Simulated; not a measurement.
## What moves the pressure of LiPd?

```
CELL_PARAMETERS angstrom
2.76700 0.00000 0.00000
-1.38350 2.39629 0.00000
0.00000 0.00000 4.14900
ATOMIC_POSITIONS crystal
Li 0.66667 0.33333 0.00000
Pd 0.00000 0.00000 0.50000
```

Atom numbers follow the list: Li1, Pd2.

The cell is COD entry 1540314, as deposited and not checked against the literature; nothing was relaxed.

Spin polarisation is left out, and whether a magnetic state lies lower isn't shown here.

These are results of DFT, PBE, all-electron LAPW, scalar-relativistic, not measurements.

Sampling and basis: a Γ-centred 14×14×8 k mesh, Fermi–Dirac smearing of 0.05 eV, basis error target 0.25 meV/atom, no spin polarisation.

In this reference run the pressure is 2.3 GPa (positive in compression). Each change below is made alone, on the same k mesh, with fractional coordinates held unless an atom is moved; x, y and z are the Cartesian axes.

Task: Order the changes by the shift of the pressure, most negative first.
A. volume scaled by 0.98
B. no relativity
C. xy engineering shear strain of -1.5 %
D. functional lda
E. functional pbesol
F. functional r2scan

Result: D (-7.9 GPa), E (-4.2 GPa), F (-2.4 GPa), C (0.0 GPa), A (+2.0 GPa), B (+4.7 GPa).

Time and hardware: 7 timed runs behind this (inputs of 2 atoms) took 42 to 89 s of wall time each (median 51 s), on one thread of Arm Neoverse N1 or Arm Neoverse V2 (where recorded). Some hosts were shared, so the times are rough. The program was a development build.
